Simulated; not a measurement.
Computed with an electronic-structure code, not measured. Plane-wave DFT: an element X is put into a periodic supercell of the crystal below and the atoms relax. X is one of the candidates, and is told by the neutral defect's formation energy over the elements (uncorrected), its moments where the run had spin, and its relaxed neighbours, eight at most.

```
cell
1.0
     2.4043    1.3881    4.3749
    -2.4043    1.3881    4.3749
     0.0000   -2.7762    4.3749
Al O
4 6
Direct
  0.1479 0.1479 0.1479
  0.3521 0.3521 0.3521
  0.6479 0.6479 0.6479
  0.8521 0.8521 0.8521
  0.9438 0.5562 0.2500
  0.4438 0.7500 0.0562
  0.5562 0.2500 0.9438
  0.2500 0.9438 0.5562
  0.7500 0.0562 0.4438
  0.0562 0.4438 0.7500
```

host atoms in supercell: 40
functional: PBE
wave cutoff: 420 eV
k mesh: 2, 2, 2
k shift: 0.5, 0.5, 0.5 mesh steps
gaussian smearing: 0.02 eV
start displacement: 0 angstrom
electrons started on: no chosen atoms
candidate elements: H, C, S, Ti, Sr, Bi
found formation energy: 1.504 eV
found moment change of cell: 1 muB
found absolute moment of cell: 1.06 muB
found largest move from host sites: 0.112 angstrom
found added atom moment: 0.67 muB

```csv
supercell vector,supercell times a (host cell vectors),supercell times b (host cell vectors),supercell times c (host cell vectors)
A,-1,1,1
B,1,-1,1
C,1,1,-1
```

```csv
change element,change kind,change place a (host cell vectors),change place b (host cell vectors),change place c (host cell vectors)
X,on Al,0.1479,0.1479,0.1479
```

| found neighbour element | found neighbour distance (angstrom) |
| --- | --- |
| O | 1.967 |
| O | 1.967 |
| O | 1.967 |
| O | 2.081 |
| O | 2.081 |
| O | 2.081 |
| Al | 2.745 |
| Al | 2.852 |

Q: Which element is X?

A: Ti.

Caveats: the atoms kept the symmetry of the start, so a distorted state could lie lower; the supercell is small.

Timing: 5 timed runs behind this needed 2 to 56 s of wall time each (median 4.5 s), on 8 threads of Arm Neoverse V1. For example: PBE single point (40 atoms), 2 s; PBE cell relaxation (10 atoms), 4.5 s; PBE relaxation (40 atoms), 38 s; PBE phonon run, 56 s. Launch command: `dft run input.yaml --threads 8 --pin off --max-ram 16384MiB --backend cpu --events-out ev --progress --plain --runs-dir out`. Each time covers all that its run computed. The machines were shared with other jobs. The program was a development build.
